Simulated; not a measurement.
# How Cr2O3 converges under different mixers and occupations

We look at Cr2O3: an experimental structure (space group R-3c), with 10 atoms per cell. Sizeable forces remain on the atoms, so the positions aren't those of the computed minimum. The computed pressure is over 10 GPa in size, so the cell is far from the computed equilibrium volume. Source: COD entry 9015778, which need not be the ambient phase.

```yaml
crystal:
  lattice:
    - [2.45640, 1.41820, 4.48963]
    - [-2.45640, 1.41820, 4.48963]
    - [0.00000, -2.83641, 4.48963]
  atoms:
    - { symbol: Cr, position: [0.84750, 0.84750, 0.84750] }
    - { symbol: Cr, position: [0.65250, 0.65250, 0.65250] }
    - { symbol: Cr, position: [0.15250, 0.15250, 0.15250] }
    - { symbol: Cr, position: [0.34750, 0.34750, 0.34750] }
    - { symbol: O, position: [0.05190, 0.44810, 0.75000] }
    - { symbol: O, position: [0.75000, 0.05190, 0.44810] }
    - { symbol: O, position: [0.44810, 0.75000, 0.05190] }
    - { symbol: O, position: [0.94810, 0.55190, 0.25000] }
    - { symbol: O, position: [0.25000, 0.94810, 0.55190] }
    - { symbol: O, position: [0.55190, 0.25000, 0.94810] }
```

Numbers behind element symbols give the atom's place in this list.

The calculation used DFT, r2SCAN, PAW, plane waves, scalar-relativistic (development build ahead of 0.2.0).

```yaml
Plane-wave_cutoff: 500 eV
k-point_mesh: 4×4×4 (Γ-centred)
Occupations: Fermi–Dirac smearing, 0.1 eV
Spin: collinear, starting moments Cr1 3.00, Cr2 3.00, Cr3 3.00, Cr4 3.00 μB
```

Moments by site are taken inside atomic spheres; the rest lies between them.

The starting density is a sum of atomic densities. β is the mixing step of the charge; the magnetisation has a step of its own, which the program sets unless it is named.

A semilocal functional without U tends to delocalise d and f electrons, and can give a metal where the real compound is an insulator. Gaps of semilocal functionals run low against measured ones. Only one magnetic start was run, with no search, so the state need not be the lowest.

The run was started with:
```sh
dft run input.yaml --threads 2 --pin off --max-ram 5120MiB --backend cpu --events-out ev --progress --plain --runs-dir out
```

Machine: 2 threads of Arm Neoverse N1 (shared host).

Each row changes the named settings. The search for lower states is off throughout, and rows that name a mixer don't switch to direct minimisation unless they say so. “A, then B” is a new run with the settings A changed by B. Counts include iterations that the program adds to test a close or to solve more bands, and some failed runs stop two short of their limit.

```tsv
settings	iteration limit	outcome	wall time (s)	result against the default run
default SCF settings	default	converged in 14 iterations	45	reference
linear mixing, β 0.4, Kerker	80	converged in 41 iterations	74	the same free energy
Broyden, β 0.7, preconditioner Kerker	80	converged in 17 iterations	47	the same free energy
Broyden, β 0.3, history 3, no preconditioner	80	converged in 14 iterations	39	the same free energy
cutoff 180 eV	80	converged in 17 iterations	11	free energy shifted by +11770 meV/atom, so these numbers say nothing of the material, forces change by up to 0.503 eV/Å, pressure 68.3 GPa against 10.8, moments Cr1 2.30, Cr2 2.30, Cr3 2.30, Cr4 2.30 μB against Cr1 2.44, Cr2 2.44, Cr3 2.44, Cr4 2.44
one k-point (Gamma), no switch to direct minimisation	80	converged in 14 iterations	12	free energy shifted by +124 meV/atom, forces change by up to 0.503 eV/Å, pressure 13.7 GPa against 10.8
fixed occupations	80	input refused	0.16	inconsistent input (scf.occupations.method, magnetization): a σ = 0 step fill (method: fixed, or a smearing width below the step floor) with no hard lock on the total moment puts the same N_el/2 bands in each spin channel, [...]
fixed occupations, then Fermi–Dirac smearing of 0.1 eV	80	converged in 14 iterations	36	the same free energy
cutoff 520 eV	default	converged in 14 iterations	38	free energy shifted by -0.6 meV/atom
linear mixing, β 0.7, Kerker	80	not converged after 80 iterations	290	oscillates
linear mixing, β 0.7, Kerker, then preconditioner removed	80	cut off at the time limit after 66 iterations	710	cycles
linear mixing, β 0.7, Kerker, then a switch to direct minimisation allowed after 20 iterations, with a limit of 80	80	converged in 26 iterations	190	the same free energy
linear mixing, β 0.7, Kerker, then mixing history raised to 8	80	converged in 16 iterations	43	the same free energy
linear mixing, β 0.7, Kerker, then β lowered to 0.175	80	not converged after 80 iterations	130	slow
Broyden, β 0.5, history 16, no preconditioner	80	converged in 13 iterations	40	the same free energy
linear mixing, β 0.3, no preconditioner	80	converged in 30 iterations	65	the same free energy
```

With the default settings (Broyden mixing, preconditioner Resta) the run converges, ferromagnetic, site moments Cr1 2.44, Cr2 2.44, Cr3 2.44, Cr4 2.44 μB, total 12.00 μB per cell, a gap of 1.80 eV on the k-mesh. At the default threshold and band count the same state takes 13 iterations at best (“Broyden, β 0.5, history 16, no preconditioner”) and 41 at worst (“linear mixing, β 0.4, Kerker”). 4 of 16 runs gave no result.
